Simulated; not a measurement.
Er, hcp: geometry optimisation

These are results of DFT, r2SCAN, plane waves (500 eV) with PAW, scalar-relativistic, not measurements. The PAW files were generated under PBE, with cores re-solved for the functional.

k-point mesh 10×10×6, Fermi-Dirac smearing 0.05 eV, starting moments 3.00 ×2 μB. Cell and atoms relax.

Starting structure:

```yaml
crystal:
  lattice:
    - [3.5587994774, 0.0, 0.0]
    - [-1.7793997387, 3.0820107544, 0.0]
    - [0.0, 0.0, 5.5874]
  atoms:
    - { symbol: Er, position: [0.3333333333, 0.6666666667, 0.25], spin: 3.0 }
    - { symbol: Er, position: [0.6666666667, 0.3333333333, 0.75], spin: 3.0 }
hamiltonian:
  xc: r2scan
  pseudopotentials:
    kind: paw
    paw:
      Er: "pseudopotentials/Er.paw"
basis:
  ecutwfc: 500
  fft_grid_basis: typed
kpoints:
  mp_grid: { grid: [10, 10, 6], shift: [0, 0, 0] }
magnetization:
  spin_polarized: true
scf:
  occupations: { method: fermi_dirac, width: 0.05 }
relax:
  max_steps: 60
  f_tol: 0.01
  cell: {}
```

Question: What cell does the relaxation end in?

Answer: P6_3/mmc (spin ignored) with a = 3.603 Å, c = 5.794 Å (c/a = 1.608); 32.57 Å³ per atom against 30.64 at the start (6.3 %).

Question: How much energy does the relaxation gain?

Answer: 15.6 meV per atom.

Question: Which magnetic state does it end in?

Answer: ferromagnetic, net 3.50 μB per atom; moments 3.21 ×2 μB.

With an open f shell the SCF can settle in more than one state.

Timing: the r2SCAN relaxation behind this (2 atoms in its input) took 33 s of wall time on 4 threads (processor not recorded). The program was a development build.
